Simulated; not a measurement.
Set up this calculation, as the native input.

```
Task                : single point
Functional          : PBEsol
Potentials or basis : built-in PAW
Cutoff              : 420 eV (not typed: the program's choice for these potentials)
k mesh              : 10 × 10 × 7
Occupations         : fermi-dirac, width 0.05 eV
Spin                : no spin polarisation
```

Crystal: TaRu.

```
CELL_PARAMETERS angstrom
1.65412 -2.34161 0.00000
1.65412 2.34161 0.00000
0.00000 0.00000 4.16242
ATOMIC_POSITIONS crystal
Ta 0.50828 0.50940 0.49595
Ru 0.01043 0.97788 0.98616
```

The cell comes from a database or a generator and needn't be the stable form of this composition.

The cell isn't the ideal one: atoms moved at random, drawn with an rms of 0.05 Å.

One way to write it, as run:

input.yaml

```yaml
crystal:
  lattice:
    - [1.654122, -2.341613, 0.0]
    - [1.654122, 2.341613, 0.0]
    - [0.0, 0.0, 4.162423]
  atoms:
    - { symbol: Ta, position: [0.508285, 0.509398, 0.495954] }
    - { symbol: Ru, position: [0.010428, -0.022121, -0.013838] }
hamiltonian:
  xc: pbesol
  pseudopotentials: { kind: paw }
kpoints:
  mp_grid: { grid: [10, 10, 7] }
scf:
  occupations: { method: fermi_dirac, width: 0.05 }
output:
  forces: true
  stress: true
  eigenvalues: true
```

Potentials or basis: built-in PAW.

Run with:

```bash
$ dft run input.yaml --threads 2 --pin off --max-ram 5632MiB --backend cpu --events-out ev --progress --plain --runs-dir out
```

Results of the run:

```
Pressure               : -8.3 GPa
Largest force          : 0.509 eV/Å
Band gap on the k mesh : none (metal or under the smearing width)
```

Caveat: the PAW data sets come from PBE, with cores solved anew for the run's functional, which leaves a small shift of forces and pressure.

Run time: 7.4 s on 2 threads of Arm Neoverse V2 (shared host), peak memory 0.49 GiB.
